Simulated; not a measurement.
BeTe: one input, then a changed one

The cell comes from COD entry 9008838, which wasn't checked; take it as a given geometry. It differs from other determinations. The listed cell was then made from it by scaling, straining or moving an atom.

First run: DFT, r2SCAN, PAW with the program's default frozen-core files, scalar-relativistic.

Command: `dft run input.yaml --threads 1 --pin off --max-ram 2048MiB --backend cpu --events-out ev --progress --plain --runs-dir out` The run took 100 s on 1 thread of Arm Neoverse V1, with other jobs on the host, peak memory 0.59 GiB.

```yaml
crystal:
  lattice:
    - [0.0, 2.77, 2.77]
    - [2.77, 0.0, 2.77]
    - [2.77, 2.77, 0.0]
  atoms:
    - { symbol: Be, position: [0.02553021, 0.00542301, -0.0319307] }
    - { symbol: Te, position: [0.25062358, 0.22259477, 0.24419581] }
kpoints:
  mp_grid: { grid: [7, 7, 7] }
scf:
  occupations: { method: fermi_dirac, width: 0.05 }
hamiltonian:
  xc: r2scan
  pseudopotentials: { kind: paw }
output:
  forces: true
  stress: true
  efg: { contact_densities: true }
  write_density: true
  write_potential: true
  elf: true
  volumetric_format: npy
relax:
  f_tol: 0.01
  max_steps: 80
  cell: {}
```

Result: converged; relaxed volume 22.643 Å³/atom; 26 SCF iterations in all.

Spin–orbit coupling is left out, though it moves levels of the heavy atoms by tenths of an eV or more.

The input is then changed:

```diff
@@ -11,4 +11,6 @@
 scf:
   occupations: { method: fermi_dirac, width: 0.05 }
+  eigensolver: { kind: davidson }
+  lower_state_search: light
 hamiltonian:
   xc: r2scan
@@ -26,3 +28,5 @@
   max_steps: 80
   cell: {}
+basis:
+  precision: f64
```

**Question.** Predict the outcome of the changed run.

**Answer.** It converged; energy at zero smearing 0.0 meV/atom from the first run; relaxed volume 22.642 Å³/atom; 27 SCF iterations in all.
